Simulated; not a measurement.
The system is WO3.

```
W O
1.0
     5.30310    0.00000    0.00000
     0.00000    5.30310    0.00000
     0.00000    0.00000    3.93480
W O
2 6
Direct
  0.00000 0.50000 0.06640
  0.50000 0.00000 0.93360
  0.00000 0.50000 0.50600
  0.50000 0.00000 0.49400
  0.25000 0.25000 0.00000
  0.75000 0.25000 0.00000
  0.75000 0.75000 0.00000
  0.25000 0.75000 0.00000
```

Base run:

| Quantity | Value |
| --- | --- |
| Program | unnamed code |
| Functional | PBEsol |
| Potentials or basis | built-in PAW |
| Cutoff | 420 eV (not typed: the program's choice for these potentials) |
| k mesh | 4 × 4 × 5 |
| Occupations | fermi-dirac, width 0.05 eV |
| Spin | no spin polarisation |

Its results: band gap on the k mesh 0.57 eV, indirect (least direct gap 0.57 eV); pressure 2.5 GPa; largest force 0.884 eV/Å.

Q: After a change of settings the same cell gave: band gap on the k mesh 0.67 eV, indirect (least direct gap 0.68 eV); pressure 10.2 GPa; largest force 1.048 eV/Å. Which change was it?
A. functional from PBEsol to BLYP
B. functional from PBEsol to r2SCAN; cutoff from 420 eV (not typed: the program's choice for these potentials) to 500 eV (not typed: the program's choice for these potentials)
C. functional from PBEsol to revPBE
D. functional from PBEsol to RPBE

A: C.

revPBE binds less tightly than PBEsol, so the same cell stands under more pressure.

Caveats: spin-orbit coupling is left out, which moves the levels of the heavy elements; the cell was measured hot, at 1200 K; the PAW data sets come from PBE, with cores solved anew for the run's functional, which leaves a small shift of forces and pressure; forces of over 1 eV/Å show positions far from the minimum, so gaps and moduli don't describe the material at rest (some runs).

Wall-clock times with 8 atoms in the input: revPBE band structure, 4.4 s; BLYP band structure, 4.4 s; RPBE band structure, 4.5 s; PBEsol band structure, 6.4 s; r2SCAN band structure, 12 s. They ran on 4 threads of Arm Neoverse V2. Launch command: `dft run input.yaml --threads 4 --pin off --max-ram 11264MiB --backend cpu --events-out ev --progress --plain --runs-dir out`. The times give a sense of scale, and aren't a controlled comparison. The hosts were shared, so the times are rough. The program was a development build.
